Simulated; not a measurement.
NbAs2:

```
Nb As
1.0
     4.68400   -1.69800    0.00000
     4.68400    1.69800    0.00000
    -3.83093    0.00000    6.79326
Nb As
2 4
Direct
  0.84260 0.84260 0.80350
  0.15740 0.15740 0.19650
  0.14000 0.14000 0.52800
  0.86000 0.86000 0.47200
  0.59410 0.59410 0.89160
  0.40590 0.40590 0.10840
```

Base run:

| Property | Result |
| --- | --- |
| Program | unnamed code |
| Functional | LDA |
| Potentials or basis | built-in PAW |
| Cutoff | 420 eV (not typed: the program's choice for these potentials) |
| k mesh | 9 × 9 × 4 |
| Occupations | fermi-dirac, width 0.05 eV |
| Spin | no spin polarisation |

Its results: band gap on the k mesh none (metal or under the smearing width); pressure -5.0 GPa; largest force 0.227 eV/Å.

Problem. The run is repeated on the same cell with these changes: functional from LDA to r2SCAN; cutoff from 420 eV (not typed: the program's choice for these potentials) to 500 eV (not typed: the program's choice for these potentials). What comes out?

Solution. Band gap on the k mesh none (metal or under the smearing width); pressure 1.3 GPa; largest force 0.172 eV/Å.

Caveats: the PAW data sets come from PBE, with cores solved anew for the run's functional, which leaves a small shift of forces and pressure.

Wall-clock times with 6 atoms in the input: LDA band structure, 26 s; r2SCAN band structure, 43 s. They ran on 2 threads of Arm Neoverse V2. Launch command: `dft run input.yaml --threads 2 --pin off --max-ram 5632MiB --backend cpu --events-out ev --progress --plain --runs-dir out`. This isn't a like-for-like benchmark. The hosts were shared with other jobs. The program was a development build.
